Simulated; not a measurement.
## KCuO$_{2}$: relaxation

Input:

```yaml
crystal:
  lattice:
    - [2.20531176, 5.89712967, 0.0]
    - [2.20531176, -5.89712967, 0.0]
    - [0.0, 0.0, -5.46110803]
  atoms:
    - { symbol: Cu, position: [0.0059, 0.9941, 0.75] }
    - { symbol: Cu, position: [0.9941, 0.0059, 0.25] }
    - { symbol: K, position: [0.3005, 0.6995, 0.75] }
    - { symbol: K, position: [0.6995, 0.3005, 0.25] }
    - { symbol: O, position: [0.1049, 0.8951, 0.0] }
    - { symbol: O, position: [0.8951, 0.1049, 0.5] }
    - { symbol: O, position: [0.8951, 0.1049, 0.0] }
    - { symbol: O, position: [0.1049, 0.8951, 0.5] }
kpoints:
  mp_grid: { grid: [4, 4, 4], shift: [0, 0, 0] }
magnetization:
  spin_polarized: true
scf:
  occupations: { method: fermi_dirac }
  lower_state_search: "off"
hamiltonian:
  pseudopotentials: { kind: paw }
  xc: r2scan
basis:
  ecutwfc: 500
  fft_grid_basis: typed
relax:
  max_steps: 80
  cell: { p_target: 0.0 }
  f_tol: 0.03
output:
  forces: true
  stress: true
  eigenvalues: true
  bader: true
  populations: true
  elf: true
  write_potential: true
  volumetric_format: npy
  dos:
    e_range: [-12, 8]
    de: 0.05
    projected: { site_lists: { Cu: [Cu], K: [K], O: [O] } }
  write_density: true
checkpoint:
  read: saved_state
```

Run with:

```bash
dft run input.yaml --threads 2 --pin off --max-ram 4096MiB --backend cpu --events-out ev --progress --plain --runs-dir out
```

Origin of the cell: a database entry, scaled a little.

The smearing width isn't typed, so it takes its default of 0.1 eV.

The saved state is a converged single point of the same cell.

Steps («new basis» is an SCF on plane waves selected anew at the same cell):

```json
{"step": "1", "ΔF (meV/atom)": "0.0", "max force component (eV/Å)": "1.672", "P (GPa)": "-2.58", "volume (Å³)": "142.04", "SCF iterations": "8", "step was": "accepted"}
{"step": "2", "ΔF (meV/atom)": "-10.8", "max force component (eV/Å)": "1.003", "P (GPa)": "-0.70", "volume (Å³)": "136.39", "SCF iterations": "8", "step was": "accepted"}
{"step": "3", "ΔF (meV/atom)": "-20.2", "max force component (eV/Å)": "0.097", "P (GPa)": "0.46", "volume (Å³)": "136.84", "SCF iterations": "8", "step was": "accepted"}
{"step": "4", "ΔF (meV/atom)": "-20.4", "max force component (eV/Å)": "0.014", "P (GPa)": "-0.02", "volume (Å³)": "137.77", "SCF iterations": "7", "step was": "accepted"}
{"step": "5", "ΔF (meV/atom)": "-20.4", "max force component (eV/Å)": "0.003", "P (GPa)": "0.01", "volume (Å³)": "138.06", "SCF iterations": "7", "step was": "accepted"}
{"step": "6", "ΔF (meV/atom)": "-20.2", "max force component (eV/Å)": "0.002", "P (GPa)": "0.01", "volume (Å³)": "138.06", "SCF iterations": "7", "step was": "new basis"}
```

The starting structure.

Space group Cmcm (No. 63); the run's cell has a = 6.296 Å, b = 6.296 Å, c = 5.461 Å, α = 90.00°, β = 90.00°, γ = 138.99°. Shortest distances: Cu–O 1.80 Å, O–O 2.47 Å, K–O 2.68 Å, Cu–Cu 2.73 Å, Cu–K 3.28 Å.

The relaxed structure.

Space group Cmcm (No. 63); the run's cell has a = 6.201 Å, b = 6.201 Å, c = 5.394 Å, α = 90.00°, β = 90.00°, γ = 138.27°. Shortest distances: Cu–O 1.82 Å, O–O 2.44 Å, K–O 2.66 Å, Cu–Cu 2.70 Å, Cu–K 3.21 Å.

```yaml
crystal:
  lattice:
    - [2.20864, 5.79455, 0.00000]
    - [2.20864, -5.79455, 0.00000]
    - [0.00000, 0.00000, -5.39361]
  atoms:
    - { symbol: Cu, position: [0.00231, 0.99769, 0.75000] }
    - { symbol: Cu, position: [0.99769, 0.00231, 0.25000] }
    - { symbol: K, position: [0.30179, 0.69821, 0.75000] }
    - { symbol: K, position: [0.69821, 0.30179, 0.25000] }
    - { symbol: O, position: [0.10515, 0.89485, 0.00442] }
    - { symbol: O, position: [0.89485, 0.10515, 0.50442] }
    - { symbol: O, position: [0.89485, 0.10515, 0.99558] }
    - { symbol: O, position: [0.10515, 0.89485, 0.49558] }
```

```
Free energy lowered by                                                                 : 20.2 meV/atom
Volume change                                                                          : -2.81 %
Final pressure                                                                         : 0.01 GPa
Relaxation steps listed                                                                : 6
Formation energy (elements under the same functional, gases as molecules, uncorrected) : -1.161 eV/atom
```

Caveats: spin is on but no moment was typed; the relaxation held the start's symmetry, so the end may be a saddle point.

Time: 2.1 min on 2 threads of Arm Neoverse V1, with other jobs on the host, peak memory 1 GiB, from a saved density.
